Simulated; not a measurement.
The system is ZrNbN2.

```
Nb Zr N
1.0
     1.61160    0.93046    5.17270
    -1.61160    0.93046    5.17270
     0.00000   -1.86092    5.17270
Nb Zr N
1 1 2
Cartesian
  0.0000 0.0000 0.0000
  0.0000 0.0000 7.7591
  0.0000 0.0000 3.8917
  0.0000 0.0000 11.6264
```

The cell comes from a database or a generator and needn't be the stable form of this composition.

Base run:

| Property | Result |
| --- | --- |
| Program | unnamed code |
| Functional | PBEsol |
| Potentials or basis | all-electron LAPW, scalar-relativistic |
| Cutoff | 275 eV (chosen from the basis error) |
| Basis error allowed | 0.002 eV/atom |
| k mesh | 10 × 10 × 10 |
| Occupations | fermi-dirac, width 0.05 eV |
| Spin | no spin polarisation |

Its results: pressure -12.5 GPa; largest force 0.088 eV/Å.

Task: The run is repeated on the same cell with these changes: functional from PBEsol to LDA. What comes out?

Result: Pressure -17.5 GPa; largest force 0.101 eV/Å.

LDA binds more tightly than PBEsol, so the same cell stands under less pressure.

Wall time of the runs with 4 atoms in the input: LDA band structure, 21 s; PBEsol band structure, 22 s. They ran on 2 threads of Intel Xeon 6975P-C (Granite Rapids). This isn't a like-for-like benchmark. The hosts were shared, and the program was a development build.
